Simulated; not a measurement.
## FeBiO3, single point

The cell (10 atoms) is FeBiO3 as a measured crystal structure (space group R3c). The computed pressure is over 10 GPa in size, so the cell is far from the computed equilibrium volume. Source: COD entry 7233675; the sample's temperature and pressure aren't taken into account, and it need not be the stable phase.

Method: DFT, LDA, PAW, plane waves, scalar-relativistic in a development build ahead of 0.2.0.

Input:

```yaml
crystal:
  lattice:
    - [2.79098235, 1.61137441, 4.62591]
    - [-2.79098235, 1.61137441, 4.62591]
    - [0.0, -3.22274882, 4.62591]
  atoms:
    - { symbol: Bi, position: [0.0, 0.0, 0.0] }
    - { symbol: Bi, position: [0.5, 0.5, 0.5] }
    - { symbol: Fe, position: [0.77891, 0.77891, 0.77891] }
    - { symbol: Fe, position: [0.27891, 0.27891, 0.27891] }
    - { symbol: O, position: [0.06511, 0.47617, 0.6017] }
    - { symbol: O, position: [0.47617, 0.6017, 0.06511] }
    - { symbol: O, position: [0.6017, 0.06511, 0.47617] }
    - { symbol: O, position: [0.1017, 0.97617, 0.56511] }
    - { symbol: O, position: [0.56511, 0.1017, 0.97617] }
    - { symbol: O, position: [0.97617, 0.56511, 0.1017] }
hamiltonian:
  xc: lda
  pseudopotentials: { kind: paw }
basis:
  ecutwfc: 420
kpoints:
  mp_grid: { grid: [4, 4, 4] }
scf:
  occupations: { method: gaussian, width: 0.1 }
  lower_state_search: "off"
  max_iter: 10
output:
  forces: true
  stress: true
```

Launched as:
```sh
dft run input.yaml --threads 2 --pin off --max-ram 5120MiB --backend cpu --events-out ev --progress --plain --runs-dir out
```

What the program printed (shortened):

```
Pseudopotentials: kind: paw
Pseudopotential: Bi, paw, valence charge 15, recommended cutoff 420 eV (normal), Bi.paw
Pseudopotential: Fe, paw, valence charge 16, recommended cutoff 420 eV (normal), Fe.paw
Pseudopotential: O, paw, valence charge 6, recommended cutoff 420 eV (normal), O.paw
Functional definition: SPW92
Crystal: 10 atoms, lattice volume = 124.825 Å³
Basis set: ecut = 420 eV, 2433 PW (Γ)
Bands: 59, of which v1, the nominal top of the filled ones, is band 49 counted from 1 (48 counted from 0)
Symmetry: 6 space group operations
Space group: R3c (ITA 161), of the structure as read, at distance tolerance 5.0e-5 Å
k-points: 13 of 64 (time reversal used)
Non-local potential: Bi, projectors of the file, l = 0: 2, l = 1: 2, l = 2: 2, l = 3: 2
Non-local potential: Fe, projectors of the file, l = 0: 3, l = 1: 2, l = 2: 3, l = 3: 1
Non-local potential: O, projectors of the file, l = 0: 2, l = 1: 2, l = 2: 1
PAW frozen core: Bi, regenerated for the run's functional, and the local potential with it (the file was generated under x = pbe(κ = 0.804, μ = 0.2195149727645171), c = pbe(β = 0.06672455060314922))
PAW frozen core: Fe, regenerated for the run's functional, and the local potential with it (the file was generated under x = pbe(κ = 0.804, μ = 0.2195149727645171), c = pbe(β = 0.06672455060314922))
PAW frozen core: O, regenerated for the run's functional, and the local potential with it (the file was generated under x = pbe(κ = 0.804, μ = 0.2195149727645171), c = pbe(β = 0.06672455060314922))
Initial density: superposition of atomic densities (neutral atoms: chi_scale 0, normalization atom), corrected by the library's trained network
Initial wavefunctions: pseudopotential atomic-orbital guess
Functional: x = slater, c = lda
SCF iter   1: F=—  HF=-36338.695364 eV  |F-HF|=—  |Δ(HF+E_count)|=         —  Δρ=2.21e-2  dr2=5.50e-1  ethr=1.77e-3  ⟨swp⟩=6.5  Hψ=2767  notcnv=0  defer=1
preconditioner: auto → Kerker (q_TF=auto, 2.620 Å⁻¹)  [metal: Δε(μ)=0.015 eV  Ē_g=13.003 eV  σ=0.100 eV  W_gap=0.09  n_scr=32 (ndim 8)  ℏωp=30.1 eV  f_vac=0.004  D(μ)=12.11/eV (n_scr^D=168)]
SCF iter   2: F=—  HF=-36338.600119 eV  |F-HF|=—  |Δ(HF+E_count)|=   9.52e-2  Δρ=9.48e-3  dr2=1.19e-1  ethr=5.61e-4  ⟨swp⟩=2.0  Hψ=950  notcnv=0  defer=49
SCF iter   3: F=—  HF=-36338.580824 eV  |F-HF|=—  |Δ(HF+E_count)|=   1.93e-2  Δρ=3.27e-3  dr2=7.63e-3  ethr=1.22e-4  ⟨swp⟩=2.1  Hψ=901  notcnv=0  defer=49
SCF iter   4: F=—  HF=-36338.579754 eV  |F-HF|=—  |Δ(HF+E_count)|=   1.07e-3  Δρ=2.27e-3  dr2=2.13e-3  ethr=7.79e-6  ⟨swp⟩=1.3  Hψ=722  notcnv=0  defer=49
SCF iter   5: F=—  HF=-36338.579206 eV  |F-HF|=—  |Δ(HF+E_count)|=   5.48e-4  Δρ=4.59e-4  dr2=1.95e-4  ethr=2.17e-6  ⟨swp⟩=1.0  Hψ=718  notcnv=0  defer=49
SCF iter   6: F=—  HF=-36338.579165 eV  |F-HF|=—  |Δ(HF+E_count)|=   4.14e-5  Δρ=1.01e-4  dr2=1.65e-5  ethr=1.99e-7  ⟨swp⟩=2.6  Hψ=1166  notcnv=0  defer=49
SCF iter   7: F=—  HF=-36338.579181 eV  |F-HF|=—  |Δ(HF+E_count)|=   1.63e-5  Δρ=3.62e-5  dr2=2.76e-6  ethr=1.68e-8  ⟨swp⟩=2.9  Hψ=1301  notcnv=0  defer=49
SCF iter   8: F=—  HF=-36338.579181 eV  |F-HF|=—  |Δ(HF+E_count)|=   5.89e-7  Δρ=1.06e-5  dr2=1.72e-7  ethr=2.81e-9  ⟨swp⟩=1.0  Hψ=1859  notcnv=0
SCF iter   9: F=-36338.579181 eV  HF=-36338.579181 eV  |F-HF|=6.32e-9  |Δ(HF+E_count)|=   2.71e-8  Δρ=3.45e-6  dr2=1.65e-8  ethr=1.02e-10  ⟨swp⟩=4.5  Hψ=2675  notcnv=0
SCF 1 converged in 9 iterations: F = -36338.579181 eV  dr2 = 1.65e-8
  greatest PAW one-centre occupation: 1.001 electrons in one spin orbital (limit 2), on the Fe atom at site 3 (counted from 0), in its partial waves of l = 1
SCF converged after 9 iterations
Free energy (F): -36338.579181 eV
Harris-Foulkes:  -36338.579181 eV  (|F-HF|=6.32e-9)
Internal energy: -36338.514621 eV  (E = F + TS)
E sigma→0 (E₀):  -36338.546901 eV
Entropy (-TS):   -0.064560 eV (-6.456 meV/atom)
Fermi energy:    11.360171 eV
--- Per-component energies (eV) ---
  E_band       = -740.633120
  E_kinetic    = 2326.654293
  E_local      = -10060.713964  (includes V_loc(G=0)·N_el)
  E_nonlocal   = 1882.066553
  E_hartree    = 3820.422192
  E_xc         = -964.484328
  E_vxc        = -1143.966931  (∫ρ·V_xc dr)
  E_paw        = -24192.088177  (= ΣΔE_a)
  E_vpaw       = -1385.530456  (= ΣTr[D̂ρ^β])
  E_aug_tail   = 0.015378  (compensation charges beyond the density's cutoff)
  E_ewald      = -9151.761399
  E_core_change = 1.374831  (= ΣΔE_core)
  E_smearing   = -0.064560  (= −TS)
  E_closure    = 0.000000  (closes the sum)
  Σ components = -36338.579181   (vs F -36338.579181, Δ=0.00e0)
--- Forces (eV/Å), atoms counted from 1 ---
  atom   1  Bi    -0.00000000     0.00000000    -0.21347936
  atom   2  Bi     0.00000000     0.00000000    -0.21347936
  atom   3  Fe     0.00000000    -0.00000000     0.40390352
  atom   4  Fe    -0.00000000    -0.00000000     0.40390352
  atom   5  O     -0.21139222    -0.07473523    -0.06349179
  atom   6  O      0.04097350     0.22043864    -0.06349179
  atom   7  O      0.17041871    -0.14570342    -0.06349179
  atom   8  O     -0.04097350     0.22043864    -0.06349179
  atom   9  O     -0.17041871    -0.14570342    -0.06349179
  atom  10  O      0.21139222    -0.07473523    -0.06349179
  max |Σ_I F_I| component: 1.02e-4 eV/Å
--- Stress (GPa, compression-positive) ---
      -19.947055       0.000000       0.000000
        0.000000     -19.947055      -0.000000
        0.000000      -0.000000     -18.901963
  P = ⅓ Tr σ = -19.5987 GPa (-195.987 kbar)
```

A semilocal functional without U tends to delocalise d and f electrons, and can give a metal where the real compound is an insulator. Spin is off, though the compound may be magnetic.

The run took 7.4 s on 2 threads of Intel(R) Xeon(R) Processor @ 2.50GHz (Skylake/Cascade Lake), with other jobs on the host, peak memory 0.43 GiB.
